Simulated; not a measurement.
# Al2O3: do the settings matter for the field gradients?

This input was run with an electronic-structure code:

```yaml
crystal:
  lattice:
    - [3.1569519992, 0.0, 0.0]
    - [0.0, 12.01665701, 0.0]
    - [-1.3950799349, 0.0, 5.0120095946]
  atoms:
    - { symbol: Al, position: [0.58024653, 0.83422061, 0.15805897] }
    - { symbol: Al, position: [0.81893969, 0.56678665, 0.17806832] }
    - { symbol: Al, position: [0.18106031, 0.06678665, 0.32193168] }
    - { symbol: Al, position: [0.41975347, 0.33422061, 0.34194103] }
    - { symbol: Al, position: [0.58024653, 0.66577939, 0.65805897] }
    - { symbol: Al, position: [0.81893969, 0.93321335, 0.67806832] }
    - { symbol: Al, position: [0.18106031, 0.43321335, 0.82193168] }
    - { symbol: Al, position: [0.41975347, 0.16577939, 0.84194103] }
    - { symbol: O, position: [0.01834602, 0.87375243, 0.00607253] }
    - { symbol: O, position: [0.59636834, 0.69444943, 0.00566462] }
    - { symbol: O, position: [0.67311503, 0.99206513, 0.30987195] }
    - { symbol: O, position: [0.32688497, 0.49206513, 0.19012805] }
    - { symbol: O, position: [0.98165398, 0.37375243, 0.49392747] }
    - { symbol: O, position: [0.40363166, 0.19444943, 0.49433538] }
    - { symbol: O, position: [0.59636834, 0.80555057, 0.50566462] }
    - { symbol: O, position: [0.01834602, 0.62624757, 0.50607253] }
    - { symbol: O, position: [0.67311503, 0.50793487, 0.80987195] }
    - { symbol: O, position: [0.32688497, 0.00793487, 0.69012805] }
    - { symbol: O, position: [0.40363166, 0.30555057, 0.99433538] }
    - { symbol: O, position: [0.98165398, 0.12624757, 0.99392747] }
kpoints:
  mp_grid: { grid: [8, 2, 5] }
scf:
  occupations: { method: fermi_dirac, width: 0.02 }
hamiltonian:
  xc: pbe
  pseudopotentials: { kind: paw }
output:
  forces: true
  stress: true
  populations: true
  efg:
    quadrupole_moments_barn: { Al: 0.1466, O: -0.02558 }
    contact_densities: true
basis:
  ecutwfc: "22.0 Ry"
```

It converged. Of its output the block on the nuclei alone is shown, without the SCF iterations, energies, forces and stress (one atom of each set):

```
--- PAW observables at the nuclei: V_zz in 10²¹ V/m², potentials from the cell's mean, atoms counted from 1 ---
  atom   1  Al V_zz =    -1.822382   η = 0.0987   by run symmetry: allowed   C_q = -6.4599 MHz
            electrostatic potential = -1229.991140 V   contact ρ = 10079.191778 e/Å³
  atom   2  Al V_zz =    +1.674050   η = 0.5603   by run symmetry: allowed   C_q = +5.9341 MHz
            electrostatic potential = -1230.318649 V   contact ρ = 10079.358475 e/Å³
  atom   9  O  V_zz =    -6.930268   η = 0.1945   by run symmetry: allowed   C_q = +4.2865 MHz
            electrostatic potential = -623.153594 V   contact ρ = 2154.310463 e/Å³
  atom  10  O  V_zz =    -4.391176   η = 0.3201   by run symmetry: allowed   C_q = +2.7160 MHz
            electrostatic potential = -623.111219 V   contact ρ = 2154.804630 e/Å³
  atom  11  O  V_zz =    -3.131723   η = 0.1894   by run symmetry: allowed   C_q = +1.9370 MHz
            electrostatic potential = -622.935774 V   contact ρ = 2154.888065 e/Å³
```

Task: Can these gradients be trusted, and how do they compare with a run on standard settings?

Result: Not as converged values. Against the standard input the change is `basis.ecutwfc`: not typed → 22.0 Ry. A site carries the number of its first atom; V_zz in 10²¹ V/m².

| site | atom | V_zz standard | η standard | V_zz here | η here |
| --- | --- | --- | --- | --- | --- |
| Al1 | 1 | -1.83 | 0.09 | -1.82 | 0.10 |
| Al2 | 2 | 1.68 | 0.56 | 1.67 | 0.56 |
| O9 | 9 | -7.34 | 0.19 | -6.93 | 0.19 |
| O10 | 10 | -4.64 | 0.32 | -4.39 | 0.32 |
| O11 | 11 | -3.31 | 0.15 | -3.13 | 0.19 |

The largest change of V_zz is on O9, from -7.34 to -6.93. In per cent, |V_zz| changes by -1 to 0 on Al, -6 to -5 on O (all sites that start above 0.5). SCF iterations: 7 and 7. New warnings: cutoff below recommended. In the changed run the cutoff of 299 eV lies below the one recommended for these PAW files, so its values aren't converged ones.

On the reference run: At this cell the PBE pressure is 7 GPa, so with PBE the cell would grow if it were relaxed. The entry's cell may itself be off.

Cost: of two timed runs behind this (inputs of 20 atoms), the shorter took 32 s of wall time and the longer 44 s, on one thread of Arm Neoverse V2. Launch command: `dft run input.yaml --threads 1 --pin off --max-ram 2560MiB --backend cpu --events-out ev --progress --plain --runs-dir out`. The hosts were shared with other jobs. The program was a development build.
